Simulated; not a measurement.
# CsPb2Cl5: further runs on the relaxed cell

One table from this session's results is given with a row withheld; the runs are named, their logs left out.

Method: DFT PBE, scalar-relativistic, plane waves, PAW.

2 further runs of the same task are left out: 2 set aside as unsound or not needed.

## The system as given

The structure is tetragonal, space group I4/mcm (No. 140). Conventional cell: a = 8.229 Å, b = 8.229 Å, c = 15.497 Å, α = 90.00°, β = 90.00°, γ = 90.00°. Cs (site symmetry 422) is surrounded by 10 Cl at 3.70 to 3.87 Å. Around Cl (site symmetry m) lie 3 Pb at 2.78 to 3.26 Å and 2 Cs at 3.70 Å. Cl (site symmetry 4/m) has 4 Pb at 3.06 Å and 2 Cs at 3.87 Å as nearest neighbours.

As a file:

```
CELL_PARAMETERS angstrom
-4.11454 4.11454 7.74870
4.11454 -4.11454 7.74870
4.11454 4.11454 -7.74870
ATOMIC_POSITIONS crystal
Cs 0.25000 0.25000 0.00000
Cs 0.75000 0.75000 0.00000
Pb 0.33092 0.16908 0.50000
Pb 0.16908 0.66908 0.83816
Pb 0.66908 0.83092 0.50000
Pb 0.83092 0.33092 0.16184
Cl 0.27514 0.46630 0.50000
Cl 0.46630 0.96630 0.19116
Cl 0.96630 0.77514 0.50000
Cl 0.77514 0.27514 0.80884
Cl 0.22486 0.72486 0.19116
Cl 0.03370 0.22486 0.50000
Cl 0.53370 0.03370 0.80884
Cl 0.72486 0.53370 0.50000
Cl 0.00000 0.00000 0.00000
Cl 0.50000 0.50000 0.00000
```

It is the result of an earlier relaxation at this level (volume 32.80 Å³/atom; gap on the mesh: 3.84 eV).

Set-up of the first run:

The input, input.yaml:

```yaml
crystal:
  lattice:
    - [-4.0729784461, 4.0729784461, 7.6704212224]
    - [4.0729784461, -4.0729784461, 7.6704212224]
    - [4.0729784461, 4.0729784461, -7.6704212224]
  atoms:
    - { symbol: Cs, position: [0.25, 0.25, 0.0] }
    - { symbol: Cs, position: [0.75, 0.75, 0.0] }
    - { symbol: Pb, position: [0.3309222142, 0.1690777858, 0.5] }
    - { symbol: Pb, position: [0.1690777858, 0.6690777858, 0.8381555716] }
    - { symbol: Pb, position: [0.6690777858, 0.8309222142, 0.5] }
    - { symbol: Pb, position: [0.8309222142, 0.3309222142, 0.1618444284] }
    - { symbol: Cl, position: [0.2751441323, 0.4663031941, 0.5] }
    - { symbol: Cl, position: [0.4663031941, 0.9663031941, 0.1911590618] }
    - { symbol: Cl, position: [0.9663031941, 0.7751441323, 0.5] }
    - { symbol: Cl, position: [0.7751441323, 0.2751441323, 0.8088409382] }
    - { symbol: Cl, position: [0.2248558677, 0.7248558677, 0.1911590618] }
    - { symbol: Cl, position: [0.0336968059, 0.2248558677, 0.5] }
    - { symbol: Cl, position: [0.5336968059, 0.0336968059, 0.8088409382] }
    - { symbol: Cl, position: [0.7248558677, 0.5336968059, 0.5] }
    - { symbol: Cl, position: [0.0, 0.0, 0.0] }
    - { symbol: Cl, position: [0.5, 0.5, 0.0] }
basis:
  ecutwfc: 420
kpoints:
  mp_grid: { grid: [4, 4, 4] }
hamiltonian:
  xc: pbe
scf:
  occupations: { method: gaussian, width: 0.02 }
output:
  forces: true
  stress: true
  eigenvalues: true
  write_density: true
  write_potential: true
  elf: true
  volumetric_format: npy
relax:
  adjacent_minimum: "off"
  f_tol: 0.01
  max_steps: 30
  cell: { stress_tol: 0.1, fix: [volume] }
```

Launch:

```sh
> dft run input.yaml --threads 8 --pin off --max-ram 22528MiB --backend cpu --events-out ev --progress --plain --runs-dir out
```

Among the steps run: The cell scaled to 0.97 of its volume; Point at V/V0 = 1.03; Point at V/V0 = 0.94; The cell scaled to 1.06 of its volume; The cell scaled to 0.91 of its volume; The cell scaled to 1.10 of its volume; Point at V/V0 = 0.88.

One of the session's tables, all rows but one given; the rest of the session is left out.

| volume (Å³/atom) | energy above the lowest point (meV/atom) | pressure (GPa) | gap on the mesh (eV) |
| --- | --- | --- | --- |
| 28.860 | 23.3 | 2.20 | 3.79 |
| 29.844 | 12.1 | 1.47 | 3.82 |
| 30.828 | 5.0 | 0.87 | 3.83 |
| 31.811 | 1.2 | 0.39 | 3.84 |
| 32.795 | 0.0 | 0.00 | 3.84 |
| 33.779 | 1.1 | -0.35 | 3.83 |
| 34.763 | ? | ? | ? |
| 36.075 | 9.8 | -0.85 | 3.80 |

**Question.** Estimate the row for volume (Å³/atom) = 34.763.

Worked estimate for «energy above the lowest point (meV/atom)». A straight line through the neighbours (33.779, 1.1) and (36.075, 9.8) gives 1.1 + (9.8 − 1.1) × (34.763 − 33.779) / (36.075 − 33.779) = 4.8; a parabola fitted to 3 rows on both sides gives 3.8.

As computed: energy above the lowest point (meV/atom): 3.8; pressure (GPa): -0.58; gap on the mesh (eV): 3.82. In «energy above the lowest point (meV/atom)» the line misses by +1.0 and the parabola by 0.0.

Limits of these values: Spin-orbit coupling is left out, which matters for the bands of Pb.

Wall times with 16 atoms in the input, where recorded: PBE cell relaxation, 28 s; PBE fixed-volume relaxation (7 runs), 43 to 64 s each. They ran on 8 threads of Intel Xeon at 2.7 GHz. Each time covers all that its run computed. The hosts were shared, so the times are rough. The program was a development build.
